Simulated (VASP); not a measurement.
# GaP (P6_3mc) in VASP: notebook

One crystal, GaP, is run at these levels: PBE, PBE0; tasks: G0W0 quasiparticle levels, band structure.

Everything below comes from runs of VASP 6.6.1. Logs are shortened: lines on timing, memory, paths and dates and some standing lists are left out, and cuts for length are marked.

## 1. The crystal as given

Symmetry: P6_3mc, No. 186, hexagonal system. Conventional cell: a = 3.842 Å, b = 3.842 Å, c = 6.333 Å, α = 90.00°, β = 90.00°, γ = 120.00°. Around Ga (site symmetry 3m) lie 4 P at 2.36 to 2.37 Å. Around P (site symmetry 3m) lie 4 Ga at 2.36 to 2.37 Å.

Measurements of this composition are mostly on another form, of space group No. 216.

## 2. G0W0 quasiparticle levels, PBE

Input file POSCAR:

```
GaP
1.0
    3.8417188846      0.0000000000      0.0000000000
   -1.9208594423      3.3270261483      0.0000000000
    0.0000000000      0.0000000000      6.3329327300
Ga P
2 2
Direct
    0.3333333333      0.6666666667      0.0000544900
    0.6666666667      0.3333333333      0.5000544900
    0.3333333333      0.6666666667      0.3739455100
    0.6666666667      0.3333333333      0.8739455100
```

Input file INCAR.step1:

```
  ALGO = Normal
  EDIFF = 1E-8
  ENCUT = 450
  GGA = PE
  ISMEAR = 0
  LASPH = T
  LCHARG = F
  LREAL = F
  LWAVE = T
  NELM = 100
  PREC = Accurate
  SIGMA = 0.01
```

Input file INCAR.step2:

```
  ALGO = Exact
  EDIFF = 1E-8
  ENCUT = 450
  GGA = PE
  ISMEAR = 0
  ISTART = 1
  LASPH = T
  LCHARG = F
  LOPTICS = T
  LREAL = F
  LWAVE = T
  NBANDS = 461
  NELM = 1
  PREC = Accurate
  SIGMA = 0.01
```

Input file INCAR.step3:

```
  ALGO = EVGW0
  EDIFF = 1E-8
  ENCUT = 450
  ENCUTGW = 180
  GGA = PE
  ISMEAR = 0
  ISTART = 1
  LASPH = T
  LCHARG = F
  LREAL = F
  LWAVE = F
  NBANDS = 461
  NBANDSGW = 26
  NELMGW = 1
  NOMEGA = 50
  PREC = Accurate
  PRECFOCK = Fast
  SIGMA = 0.01
```

Input file KPOINTS:

```
k-points
0
Gamma
  4 4 2
```

Potentials or basis: VASP PAW PBE potentials, release 64 (Ga_d_GW, P_GW).

Run with:

```sh
cat potpaw_PBE.64/Ga_d_GW/POTCAR potpaw_PBE.64/P_GW/POTCAR > POTCAR
cp INCAR.step1 INCAR
mpirun -np 1 vasp_std > vasp.out
cp INCAR.step2 INCAR
mpirun -np 1 vasp_std > vasp.out
cp INCAR.step3 INCAR
mpirun -np 1 vasp_std > vasp.out
```

OUTCAR:

```text
EDIFF = 1E-8
   ENCUT = 450
   ENCUTGW = 180
   GGA = PE
   ISMEAR = 0
   ISTART = 1
   LASPH = T
   LREAL = F
   NELMGW = 1
   PREC = Accurate
   PRECFOCK = Fast

 ion  position               nearest neighbor table
   1  0.333  0.667  0.000-   4 2.36   4 2.36   4 2.36   3 2.37
   2  0.667  0.333  0.500-   3 2.36   3 2.36   3 2.36   4 2.37
   3  0.333  0.667  0.374-   2 2.36   2 2.36   2 2.36   1 2.37
   4  0.667  0.333  0.874-   1 2.36   1 2.36   1 2.36   2 2.37

  LATTYP: Found a hexagonal cell.
 ALAT       =     3.8417188846
 C/A-ratio  =     1.6484633364

  Lattice vectors:

 A1 = (   3.8417188846,   0.0000000000,   0.0000000000)
 A2 = (  -1.9208594423,   3.3270261483,   0.0000000000)
 A3 = (   0.0000000000,   0.0000000000,   6.3329327300)

Analysis of symmetry for initial positions (statically):
=====================================================================
 Subroutine PRICEL returns:
 Original cell was already a primitive cell.

 Routine SETGRP: Setting up the symmetry group for a
 hexagonal supercell.

 Subroutine GETGRP returns: Found 12 space group operations
 (whereof  6 operations were pure point group operations)
 out of a pool of 24 trial point group operations.

The static configuration has the point symmetry C_3v.
 The point group associated with its full space group is C_6v.

Analysis of symmetry for dynamics (positions and initial velocities):
=====================================================================
 Subroutine PRICEL returns:
 Original cell was already a primitive cell.

 Routine SETGRP: Setting up the symmetry group for a
 hexagonal supercell.

 Subroutine GETGRP returns: Found 12 space group operations
 (whereof  6 operations were pure point group operations)
 out of a pool of 24 trial point group operations.

The dynamic configuration has the point symmetry C_3v.
 The point group associated with its full space group is C_6v.

 Subroutine INISYM returns: Found 12 space group operations
 (whereof  6 operations are pure point group operations),
 and found     1 'primitive' translations

----------------------------------------------------------------------------------------

                                     Primitive cell

  volume of cell :      80.9444

  direct lattice vectors                    reciprocal lattice vectors
     3.841718885  0.000000000  0.000000000     0.260300150  0.150284361  0.000000000
    -1.920859442  3.327026148  0.000000000     0.000000000  0.300568723  0.000000000
     0.000000000  0.000000000  6.332932730     0.000000000  0.000000000  0.157904725

  length of vectors
     3.841718885  3.841718885  6.332932730     0.300568723  0.300568723  0.157904725

  position of ions in fractional coordinates (direct lattice)
     0.333333333  0.666666667  0.000054490
     0.666666667  0.333333333  0.500054490
     0.333333333  0.666666667  0.373945510
     0.666666667  0.333333333  0.873945510

  ion indices of the primitive-cell ions
   primitive index   ion index
                 1           1
                 2           2
                 3           3
                 4           4

----------------------------------------------------------------------------------------

 KPOINTS: k-points

Automatic generation of k-mesh.
 Grid dimensions read from file:
 generate k-points for:    4    4    2

 Generating k-lattice:

  Cartesian coordinates                     Fractional coordinates (reciprocal lattice)
     0.065075037  0.037571090  0.000000000     0.250000000 -0.000000000  0.000000000
     0.000000000  0.075142181  0.000000000     0.000000000  0.250000000  0.000000000
     0.000000000  0.000000000  0.078952362     0.000000000  0.000000000  0.500000000

  Length of vectors
     0.075142181  0.075142181  0.078952362

  Shift w.r.t. Gamma in fractional coordinates (k-lattice)
     0.000000000  0.000000000  0.000000000

 Subroutine IBZKPT returns following result:
 ===========================================

 Found      8 irreducible k-points:

 Following reciprocal coordinates:
            Coordinates               Weight
  0.000000  0.000000  0.000000      1.000000
  0.250000  0.000000  0.000000      6.000000
  0.500000  0.000000  0.000000      3.000000
  0.250000  0.250000  0.000000      6.000000
  0.000000  0.000000  0.500000      1.000000
  0.250000  0.000000  0.500000      6.000000
  0.500000  0.000000  0.500000      3.000000
  0.250000  0.250000  0.500000      6.000000
   k-points           NKPTS =      8   k-points in BZ     NKDIM =     32   number of bands    NBANDS=    461
   number of dos      NEDOS =    301   number of ions     NIONS =      4
   total plane-waves  NPLWV =  37632
   dimension x,y,z NGX =    28 NGY =   28 NGZ =   48
   dimension x,y,z NGXF=    56 NGYF=   56 NGZF=   96
   ions per type =               2   2
   NGX,Y,Z   is equivalent  to a cutoff of  12.12, 12.12, 12.60 a.u.
   NGXF,Y,Z  is equivalent  to a cutoff of  24.23, 24.23, 25.20 a.u.
 SYSTEM =  unknown system
   PREC   = accura    normal or accurate (medium, high low for compatibility)
   ISTART =      1    job   : 0-new  1-cont  2-samecut
   ICHARG =      0    charge: 1-file 2-atom 10-const
   ISPIN  =      1    spin polarized calculation?
   LNONCOLLINEAR =      F non collinear calculations
   LSORBIT =      F    spin-orbit coupling
   LASPH  =      T    aspherical Exc in radial PAW
   ENCUT  =  450.0 eV  33.07 Ry    5.75 a.u.   6.64  6.64 10.95*2*pi/ulx,y,z
   NELM   =     60;   NELMIN=  2; NELMDL=  0     # of ELM steps
   EDIFF  = 0.1E-07   stopping-criterion for ELM
   LREAL  =      F    real-space projection
   EDIFFG = 0.1E-06   stopping-criterion for IOM
   NSW    =      0    number of steps for IOM
   IBRION =     -1    ionic relax: 0-MD 1-quasi-New 2-CG
   NFREE  =      0    steps in history (QN), initial steepest desc. (CG)
   ISIF   =      0    stress and relaxation
   ISYM   =      3    0-nonsym 1-usesym 2-fastsym
   POTIM  = 0.5000    time-step for ionic-motion
   TEBEG  =    0.0;   TEEND  =   0.0 temperature during run
   PSTRESS=    0.0 pullay stress
   NELECT =      36.0000    total number of electrons
   NUPDOWN=      -1.0000    fix difference up-down
   EMIN   =  10.00;   EMAX   =-10.00  energy-range for DOS
   EFERMI =   0.00;   METHOD = LEGACY
   ISMEAR =     0;   SIGMA  =   0.01  broadening in eV -4-tet -1-fermi 0-gaus
   EFERMI_NEDOS =   21; number of points for ismear=-14 and -15
   IALGO  =     38    algorithm
   IMIX   =      4    mixing-type and parameters
     AMIX     =   0.40;   BMIX     =  1.00
     AMIX_MAG =   1.60;   BMIX_MAG =  1.00
  volume/ion in A,a.u.               =      20.24       136.56
  Fermi-wavevector in a.u.,A,eV,Ry     =   1.249626  2.361451 21.246389  1.561566
  Thomas-Fermi vector in A             =   2.383658
   LORBIT       =      0    0 simple, 1 ext, 2 COOP (PROOUT), +10 PAW based schemes
   GGA     = PE    functional components
   LHFCALC =     T    Hartree Fock is set to
   PRECFOCK=fast      Normal, Fast or Accurate (Low or Medium for compatibility)
   ENCUT4O =  -1.0   cutoff for four orbital integrals eV
   NKREDX  =     1    reduce k-point grid by
   NKREDY  =     1    reduce k-point grid by
   NKREDZ  =     1    reduce k-point grid by
   AEXX    =    1.0000 exact exchange contribution
   HFSCREEN=    0.0000 screening length (either q_TF or 0.3 A-1)
   HFSCREENC=   0.0000 screening length for correlation (either q_TF or 0.3 A-1)
   ENCUTFOCK=  -1.0 apply spherical cutoff to Coloumb kernel
   IVDW    =     0    specifies the selected vdW correction
   LEPSILON=     F    determine dielectric tensor
   LRPA    =     F    only Hartree local field effects (RPA)
   LRPAFORCE           =     F    calculate RPA forces
   ENCUTGW             = 180.0    cutoff for response function in eV
   ENCUTGWSOFT         = 144.0    soft cutoff for Coulomb kernel in GW response function in eV
   ENCUTLF             =  -1.0    cutoff for local field effects
   NELMGW              =     1    number of iterations in solving QP/BSE equation
   NELMHF              =     1    number of iterations in the inner HF iteration
   NKREDLFX            =     1    NKREDLFY  =   1   NKREDLFZ  =   1
 non-spin polarized calculation
 Gauss-broadening in eV      SIGMA  =   0.01
  energy-cutoff  :      450.00
  volume of cell :       80.94
 maximum number of plane-waves:      1786
 NGX is ok and might be reduce to    28
  NGX = 16; NGY = 16; NGZ = 28
   NGX = 13   NGY = 13   NGZ = 21
 maximum number of plane-waves:       458

 QP shifts <psi_nk| G(iteration)W_0 |psi_nk>: iteration 1
 for sc-GW calculations column KS-energies equals QP-energies in previous step
 and V_xc(KS)=  KS-energies - (<T + V_ion + V_H > + <T+V_H+V_ion>^1  + <V_x>^1)

 k-point   1 :       0.0000    0.0000    0.0000
  band No.  KS-energies  QP-energies   sigma(KS)   V_xc(KS)     V^pw_x(r,r')   Z            occupation Imag(sigma)

      1     -10.2724     -12.4265     -24.4990     -21.3116     -34.4696       0.6758       2.0000       0.2400
      2     -10.1909     -12.4222     -24.9686     -21.6822     -35.0156       0.6790       2.0000       0.2015
      3     -10.1821     -12.4121     -24.9755     -21.6947     -35.0264       0.6797       2.0000       0.2026
      4     -10.1821     -12.4121     -24.9755     -21.6947     -35.0264       0.6797       2.0000       0.2026
      5     -10.1672     -12.4063     -25.0058     -21.7199     -35.0563       0.6814       2.0000       0.2018
      6     -10.1672     -12.4063     -25.0058     -21.7199     -35.0563       0.6814       2.0000       0.2018
[... 18 lines left out ...]
     25       9.9828      10.1542     -10.5185     -10.7475      -5.5524       0.7486       0.0000      -0.1354
     26      12.3666      12.4391     -10.0645     -10.1608      -4.8960       0.7526       0.0000      -0.1892

 k-point   2 :       0.2500    0.0000    0.0000
  band No.  KS-energies  QP-energies   sigma(KS)   V_xc(KS)     V^pw_x(r,r')   Z            occupation Imag(sigma)

      1     -10.2868     -12.4310     -24.4866     -21.3089     -34.4636       0.6748       2.0000       0.2426
      2     -10.2297     -12.4145     -24.6908     -21.4687     -34.6935       0.6780       2.0000       0.2248
      3     -10.1759     -12.4140     -25.0002     -21.7111     -35.0516       0.6805       2.0000       0.2010
      4     -10.1685     -12.4067     -25.0054     -21.7204     -35.0591       0.6814       2.0000       0.2012
      5     -10.1482     -12.4036     -25.0541     -21.7602     -35.1118       0.6847       2.0000       0.1980
      6     -10.1482     -12.4036     -25.0541     -21.7602     -35.1118       0.6847       2.0000       0.1980
[... 18 lines left out ...]
     25      11.6825      11.8308     -10.9532     -11.1538      -5.4814       0.7395       0.0000      -0.2080
     26      12.0710      12.2432     -10.9105     -11.1441      -5.3277       0.7372       0.0000      -0.2288

 k-point   3 :       0.5000    0.0000    0.0000
  band No.  KS-energies  QP-energies   sigma(KS)   V_xc(KS)     V^pw_x(r,r')   Z            occupation Imag(sigma)

      1     -10.3017     -12.4389     -24.4718     -21.2983     -34.4485       0.6734       2.0000       0.2422
      2     -10.2717     -12.4214     -24.4974     -21.3184     -34.4728       0.6762       2.0000       0.2412
      3     -10.1641     -12.4033     -25.0192     -21.7289     -35.0722       0.6805       2.0000       0.2003
      4     -10.1611     -12.4020     -25.0140     -21.7265     -35.0638       0.6816       2.0000       0.1987
      5     -10.1296     -12.3968     -25.1035     -21.8041     -35.1707       0.6872       2.0000       0.1957
      6     -10.1296     -12.3968     -25.1035     -21.8041     -35.1707       0.6872       2.0000       0.1957
[... 114 lines left out ...]
      1     -10.2851     -12.4331     -24.5065     -21.3248     -34.4838       0.6751       2.0000       0.2400
      2     -10.2851     -12.4331     -24.5065     -21.3248     -34.4838       0.6751       2.0000       0.2400
      3     -10.1543     -12.4003     -25.0179     -21.7252     -35.0639       0.6821       2.0000       0.1974
      4     -10.1543     -12.4003     -25.0179     -21.7252     -35.0639       0.6821       2.0000       0.1974
      5     -10.1440     -12.4009     -25.0599     -21.7688     -35.1209       0.6858       2.0000       0.1983
      6     -10.1440     -12.4009     -25.0599     -21.7688     -35.1209       0.6858       2.0000       0.1983
[... 18 lines left out ...]
     25      12.9327      12.9591     -10.1010     -10.1369      -4.2100       0.7351       0.0000      -0.3055
     26      12.9327      12.9591     -10.1010     -10.1369      -4.2100       0.7351       0.0000      -0.3055

 k-point   8 :       0.2500    0.2500    0.5000
  band No.  KS-energies  QP-energies   sigma(KS)   V_xc(KS)     V^pw_x(r,r')   Z            occupation Imag(sigma)

      1     -10.2780     -12.4300     -24.5198     -21.3379     -34.5013       0.6763       2.0000       0.2402
      2     -10.2780     -12.4300     -24.5198     -21.3379     -34.5013       0.6763       2.0000       0.2402
      3     -10.1527     -12.4047     -25.0440     -21.7515     -35.1016       0.6840       2.0000       0.1986
      4     -10.1527     -12.4047     -25.0440     -21.7515     -35.1016       0.6840       2.0000       0.1986
      5     -10.1469     -12.4019     -25.0475     -21.7533     -35.1027       0.6845       2.0000       0.1974
      6     -10.1469     -12.4019     -25.0475     -21.7533     -35.1027       0.6845       2.0000       0.1974
[... 18 lines left out ...]
     25      11.0129      11.1058     -10.2029     -10.3269      -5.0391       0.7490       0.0000      -0.1796
     26      11.0129      11.1058     -10.2029     -10.3269      -5.0391       0.7490       0.0000      -0.1796
```

It took 16 min on 1 thread of AMD EPYC 9R14 (Zen 4), shared host; peak memory 0.95 GiB.

What came out:

```yaml
Band_gap_on_the_k_mesh_mean-field_level: 1.35 eV, direct
Quasiparticle_gap: 2.14 eV
Least_direct_quasiparticle_gap: 2.14 eV
```

Caveat: the k mesh is coarse (spacing up to 0.50 Å⁻¹), so the values aren't converged; the cutoff is under 1.25 times the usual one of these potentials, so pressure, stress and relaxed cells hold a basis-set (Pulay) error; bands, screening cutoff and mesh are small and nothing is extrapolated, so the quasiparticle values aren't converged. A k mesh can miss the band edges.

## 3. Band structure, PBE0

POSCAR is that of step 2.

Input file INCAR.step1:

```
PREC = Accurate ; ENCUT = 520
EDIFF = 1E-5 ; ISMEAR = 0
SIGMA = 0.02 ; LREAL = False
LASPH = True ; NELM = 60
ALGO = Normal ; ISIF = 2
LWAVE = True ; LCHARG = False
NBANDS = 26 ; GGA = PE
```

Input file INCAR.step2:

```
PREC = Accurate ; ENCUT = 520
EDIFF = 1E-6 ; ISMEAR = 0
SIGMA = 0.02 ; LREAL = False
LASPH = True ; NELM = 60
ALGO = Normal ; ISIF = 2
LWAVE = False ; LCHARG = False
GGA = PE ; LHFCALC = True
AEXX = 0.25 ; PRECFOCK = Fast
NBANDS = 26 ; ISTART = 1
HFRCUT = -1
```

Input file KPOINTS:

```
Automatic mesh
0
Gamma
  6 6 4
```

Input file KPOINTS_OPT:

```
path GMKGALHA,LM,KH
12
line-mode
reciprocal
 0.0000000000  0.0000000000  0.0000000000  G
 0.5000000000  0.0000000000  0.0000000000  M

 0.5000000000  0.0000000000  0.0000000000  M
 0.3333333333  0.3333333333  0.0000000000  K

 0.3333333333  0.3333333333  0.0000000000  K
 0.0000000000  0.0000000000  0.0000000000  G

 0.0000000000  0.0000000000  0.0000000000  G
 0.0000000000  0.0000000000  0.5000000000  A

 0.0000000000  0.0000000000  0.5000000000  A
 0.5000000000  0.0000000000  0.5000000000  L

 0.5000000000  0.0000000000  0.5000000000  L
 0.3333333333  0.3333333333  0.5000000000  H

 0.3333333333  0.3333333333  0.5000000000  H
 0.0000000000  0.0000000000  0.5000000000  A

 0.5000000000  0.0000000000  0.5000000000  L
 0.5000000000  0.0000000000  0.0000000000  M

 0.3333333333  0.3333333333  0.0000000000  K
 0.3333333333  0.3333333333  0.5000000000  H
```

Potentials or basis: VASP PAW PBE potentials, release 64 (Ga_d, P).

Run with:

```sh
cat potpaw_PBE.64/Ga_d/POTCAR potpaw_PBE.64/P/POTCAR > POTCAR
cp INCAR.step1 INCAR
mpirun -np 1 vasp_std > vasp.out
cp INCAR.step2 INCAR
mpirun -np 1 vasp_std > vasp.out
```

It took 3.2 h on 1 thread of Intel Xeon 6975P-C (Granite Rapids), shared host; peak memory 0.35 GiB.

The run converged. Its results:

```yaml
Free_energy: -23.3161 eV
Pressure: 0.3 GPa
Largest_force: 0.004 eV/Å
Band_gap_on_the_k_mesh: 2.85 eV, direct
Band_gap_along_the_path: 2.85 eV, direct
```

Forces on the atoms (eV/Å):
```
Ga   0.000  0.000 -0.004
Ga   0.000  0.000 -0.004
P    0.000  0.000  0.004
P    0.000  0.000  0.004
```

Stress tensor (GPa, compression positive):
```
0.40 0.00 0.00
0.00 0.40 0.00
0.00 0.00 0.24
```

Levels at the corners of the path, in eV from the valence-band top:
| point | band 15 | band 16 | band 17 | band 18 | band 19 | band 20 | band 21 | band 22 |
| --- | --- | --- | --- | --- | --- | --- | --- | --- |
| Γ | -1.38 | -0.18 | 0.00 | 0.00 | 2.85 | 3.46 | 5.20 | 5.20 |
| M | -4.64 | -3.04 | -2.69 | -1.34 | 2.90 | 4.45 | 5.26 | 6.23 |
| M | -4.64 | -3.04 | -2.69 | -1.34 | 2.90 | 4.45 | 5.26 | 6.23 |
| K | -5.19 | -3.44 | -3.44 | -3.19 | 3.54 | 6.85 | 6.85 | 8.42 |
| K | -5.19 | -3.44 | -3.44 | -3.19 | 3.54 | 6.85 | 6.85 | 8.42 |
| Γ | -1.38 | -0.18 | 0.00 | 0.00 | 2.85 | 3.46 | 5.20 | 5.20 |
| Γ | -1.38 | -0.18 | 0.00 | 0.00 | 2.85 | 3.46 | 5.20 | 5.20 |
| A | -0.78 | -0.78 | -0.78 | -0.78 | 3.69 | 3.69 | 6.02 | 6.02 |
| A | -0.78 | -0.78 | -0.78 | -0.78 | 3.69 | 3.69 | 6.02 | 6.02 |
| L | -2.38 | -2.38 | -2.33 | -2.33 | 3.10 | 3.10 | 4.49 | 4.49 |
| L | -2.38 | -2.38 | -2.33 | -2.33 | 3.10 | 3.10 | 4.49 | 4.49 |
| H | -4.38 | -4.38 | -1.91 | -1.91 | 3.97 | 3.97 | 6.34 | 6.34 |
| H | -4.38 | -4.38 | -1.91 | -1.91 | 3.97 | 3.97 | 6.34 | 6.34 |
| A | -0.78 | -0.78 | -0.78 | -0.78 | 3.69 | 3.69 | 6.02 | 6.02 |
| L | -2.38 | -2.38 | -2.33 | -2.33 | 3.10 | 3.10 | 4.49 | 4.49 |
| M | -4.64 | -3.04 | -2.69 | -1.34 | 2.90 | 4.45 | 5.26 | 6.23 |
| K | -5.19 | -3.44 | -3.44 | -3.19 | 3.54 | 6.85 | 6.85 | 8.42 |
| H | -4.38 | -4.38 | -1.91 | -1.91 | 3.97 | 3.97 | 6.34 | 6.34 |

Caveat: the PAW data sets were made with another functional, which shifts forces and pressure a little.
